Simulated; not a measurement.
RuF₆: distorted cells

Level of theory: DFT PBEsol, scalar-relativistic, plane waves, PAW.

Plane waves to 420 eV, a k mesh through Γ of 8×8×8 on the computed 7-atom cell and Gaussian smearing (0.10 eV); collinear spin from starting moments 1.06 0 0 0 0 0 0 μB.

Reference cell:

```
CELL_PARAMETERS angstrom
-3.13697 3.13697 3.13697
3.13697 -3.13697 3.13697
3.13697 3.13697 -3.13697
ATOMIC_POSITIONS crystal
Ru 0.00000 0.00000 0.00000
F 0.00000 0.29155 0.29155
F 0.00000 0.70845 0.70845
F 0.29155 0.00000 0.29155
F 0.70845 0.00000 0.70845
F 0.29155 0.29155 0.00000
F 0.70845 0.70845 0.00000
```

Each variant moves atoms of this cell by the vectors given, if any (Å), and then applies a symmetric strain (tensor components, Cartesian axes). The reference cell isn't relaxed at this level. Energies are per atom at zero smearing, counted from the lowest variant. Pressure is positive in compression.

1. strain (xx yy zz yz xz xy, %) 0.10 0.10 0.10 0.00 0.00 0.00; moves: F2 (-0.108, 0.000, 0.000); F3 (0.108, 0.000, 0.000); F4 (0.000, -0.108, 0.000); F5 (0.000, 0.108, 0.000); F6 (0.000, 0.000, -0.108); F7 (0.000, 0.000, 0.108)
2. strain (xx yy zz yz xz xy, %) 4.37 4.37 4.37 0.00 0.00 0.00; moves: F2 (-0.270, 0.000, 0.000); F3 (0.270, 0.000, 0.000); F4 (0.000, -0.270, 0.000); F5 (0.000, 0.270, 0.000); F6 (0.000, 0.000, -0.270); F7 (0.000, 0.000, 0.270)
3. strain (xx yy zz yz xz xy, %) -2.17 -2.17 -2.17 0.00 0.00 0.00; moves: F2 (-0.065, 0.000, 0.000); F3 (0.065, 0.000, 0.000); F4 (0.000, -0.065, 0.000); F5 (0.000, 0.065, 0.000); F6 (0.000, 0.000, -0.065); F7 (0.000, 0.000, 0.065)
4. strain (xx yy zz yz xz xy, %) 1.80 1.80 1.80 0.00 0.00 0.00; moves: F2 (0.065, 0.000, 0.000); F3 (-0.065, 0.000, 0.000); F4 (0.000, 0.065, 0.000); F5 (0.000, -0.065, 0.000); F6 (0.000, 0.000, 0.065); F7 (0.000, 0.000, -0.065)
5. no strain; moves: F3 (-0.229, 0.276, 0.109)
6. strain (xx yy zz yz xz xy, %) -3.96 -3.96 -3.96 0.00 0.00 0.00; moves: F2 (-0.162, 0.000, 0.000); F3 (0.162, 0.000, 0.000); F4 (0.000, -0.162, 0.000); F5 (0.000, 0.162, 0.000); F6 (0.000, 0.000, -0.162); F7 (0.000, 0.000, 0.162)
7. strain (xx yy zz yz xz xy, %) 0.22 0.22 0.22 0.00 0.00 0.00; moves: F2 (-0.270, 0.000, 0.000); F3 (0.270, 0.000, 0.000); F4 (0.000, -0.270, 0.000); F5 (0.000, 0.270, 0.000); F6 (0.000, 0.000, -0.270); F7 (0.000, 0.000, 0.270)
8. strain (xx yy zz yz xz xy, %) 3.17 3.17 3.17 0.00 0.00 0.00; moves: F2 (0.065, 0.000, 0.000); F3 (-0.065, 0.000, 0.000); F4 (0.000, 0.065, 0.000); F5 (0.000, -0.065, 0.000); F6 (0.000, 0.000, 0.065); F7 (0.000, 0.000, -0.065)
9. strain (xx yy zz yz xz xy, %) -2.62 -2.62 -2.62 0.00 0.00 0.00; moves: F2 (0.108, 0.000, 0.000); F3 (-0.108, 0.000, 0.000); F4 (0.000, 0.108, 0.000); F5 (0.000, -0.108, 0.000); F6 (0.000, 0.000, 0.108); F7 (0.000, 0.000, -0.108)
10. strain (xx yy zz yz xz xy, %) -1.29 -1.29 -1.29 0.00 0.00 0.00; moves: F2 (-0.065, 0.000, 0.000); F3 (0.065, 0.000, 0.000); F4 (0.000, -0.065, 0.000); F5 (0.000, 0.065, 0.000); F6 (0.000, 0.000, -0.065); F7 (0.000, 0.000, 0.065)
11. strain (xx yy zz yz xz xy, %) -2.94 -2.94 -2.94 0.00 0.00 0.00; moves: F2 (0.065, 0.000, 0.000); F3 (-0.065, 0.000, 0.000); F4 (0.000, 0.065, 0.000); F5 (0.000, -0.065, 0.000); F6 (0.000, 0.000, 0.065); F7 (0.000, 0.000, -0.065)
12. strain (xx yy zz yz xz xy, %) 0.69 0.69 0.69 0.00 0.00 0.00; moves: F2 (-0.065, 0.000, 0.000); F3 (0.065, 0.000, 0.000); F4 (0.000, -0.065, 0.000); F5 (0.000, 0.065, 0.000); F6 (0.000, 0.000, -0.065); F7 (0.000, 0.000, 0.065)

```tsv
variant	ΔE (meV/atom)	P (GPa)	largest force (eV/Å)	space group	moment (μB/cell)
1	161.9	20.47	4.54	Im-3m	2.00
2	809.0	43.96	11.85	Im-3m	2.00
3	152.2	21.25	4.31	Im-3m	2.00
4	103.6	-10.98	2.52	Im-3m	2.00
5	73.6	-3.56	3.42	P1	2.00
6	1103.2	68.26	14.48	Im-3m	2.00
7	1656.6	77.05	19.14	Im-3m	2.00
8	160.0	-12.62	2.89	Im-3m	2.00
9	50.1	-7.06	1.91	Im-3m	2.00
10	99.3	16.84	3.47	Im-3m	2.00
11	0.0	-0.82	0.60	Im-3m	2.00
12	18.3	8.56	1.82	Im-3m	2.00
```

Each cell of RuF6 holds layers, chains or molecules, and where no dispersion correction was added their binding is poorly described. Some atoms are far too close here, so the PAW spheres overlap strongly and the numbers are rough.

Cost: 12 timed runs behind this (PBEsol single point; inputs of 7 atoms) took 12 s to 3.9 min of wall time each (median 14 s), on one thread (processor not recorded). Launch command: `dft run input.yaml --threads 1 --pin off --max-ram 2560MiB --backend cpu --events-out ev --progress --plain --runs-dir out`. The program was a development build.
